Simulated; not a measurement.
YCu under strains and displacements

Method: DFT PBE, scalar-relativistic, plane waves, PAW.

Settings: cutoff 420 eV, Γ-centred mesh 10×10×10 on the computed 2-atom cell, Gaussian smearing of 0.10 eV; no spin polarisation.

Reference cell:

```yaml
crystal:
  lattice:
    - [3.45812, 0.00000, 0.00000]
    - [0.00000, 3.45812, 0.00000]
    - [0.00000, 0.00000, 3.45812]
  atoms:
    - { symbol: Y, position: [0.00000, 0.00000, 0.00000] }
    - { symbol: Cu, position: [0.50000, 0.50000, 0.50000] }
```

Each variant moves atoms of this cell by the vectors given, if any (Å), and then applies a symmetric strain (tensor components, Cartesian axes). The reference cell isn't relaxed at this level. Energies are per atom at zero smearing, counted from the lowest variant. Pressure is positive in compression.

1. no strain; moves: Y1 (0.000, 0.150, 0.000)
2. strain (xx yy zz yz xz xy, %) 0.56 2.06 2.06 0.00 0.00 0.00
3. no strain; moves: Y1 (0.036, -0.009, 0.026)

| variant | ΔE (meV/atom) | P (GPa) | largest force (eV/Å) | gap on mesh (eV) | space group |
| --- | --- | --- | --- | --- | --- |
| 1 | 14.8 | 2.06 | 0.43 | 0 | P4mm |
| 2 | ? | ? | ? | ? | ? |
| 3 | 0.3 | 1.69 | 0.13 | 0 | P1 |

Q: Give the withheld rows.

A:
```csv
variant,ΔE (meV/atom),P (GPa),largest force (eV/Å),gap on mesh (eV),space group
2,0.0,-1.61,0.00,0,P4/mmm
```

Timing: 3 timed runs behind this (PBE single point; inputs of 2 atoms) took 4 to 22 s of wall time each, on one thread (processor not recorded). Launch command: `dft run input.yaml --threads 1 --pin off --max-ram 1331MiB --backend cpu --events-out ev --progress --plain --runs-dir out`. The program was a development build.
